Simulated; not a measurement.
Crystal: Cs.

```xyz
1
Lattice="-2.7501 2.7501 4.0972 2.7501 -2.7501 4.0972 2.7501 2.7501 -4.0972" Properties=species:S:1:pos:R:3 pbc="T T T"
Cs    0.0000    0.0000    0.0000
```

This isn't the form of Cs at room conditions, which is bcc.

- Program: an electronic-structure code
- Task: relaxation of cell and atoms
- Functional: LDA
- Potentials or basis: built-in PAW
- Cutoff: 420 eV (not typed: the program's choice for these potentials)
- k mesh: 7 × 7 × 7
- Occupations: fermi-dirac, width 0.05 eV
- Spin: no spin polarisation

At the start: volume 123.95 Å³/atom.

How do energy, volume and symmetry change on relaxing?

It ends after 6 steps and the volume is 96.43 Å³/atom (-22.2 %); space group I4/mmm (No. 139, to 0.05 Å).

The path:
| step | energy change (eV) | largest force (eV/Å) | volume (Å³) |
| --- | --- | --- | --- |
| 1 | 0.0000 | 0.0000 | 123.95 |
| 2 | -0.0048 | 0.0000 | 122.08 |
| 3 | -0.0358 | 0.0000 | 106.89 |
| 4 | -0.0436 | 0.0000 | 93.24 |
| 5 | -0.0442 | 0.0000 | 96.43 |
| 6 | -0.0442 | 0.0000 | 96.43 |

Final structure:
```
CELL_PARAMETERS angstrom
-2.54575 2.54575 3.71964
2.54575 -2.54575 3.71964
2.54575 2.54575 -3.71964
ATOMIC_POSITIONS crystal
Cs 0.00000 0.00000 0.00000
```

Caveat: the volume moved by over 15 %; the plane-wave basis is chosen anew once the cell has moved, so the energies of steps on either side of that aren't comparable; the PAW data sets come from PBE, with cores solved anew for the run's functional, which leaves a small shift of forces and pressure.

The LDA cell relaxation behind this took 9.6 s of wall time on 2 threads of Arm Neoverse V1, with a peak memory of 0.38 GiB. Launch command: `dft run input.yaml --threads 2 --pin off --max-ram 5632MiB --backend cpu --events-out ev --progress --plain --runs-dir out`. The host was shared with other jobs. The program was a development build.
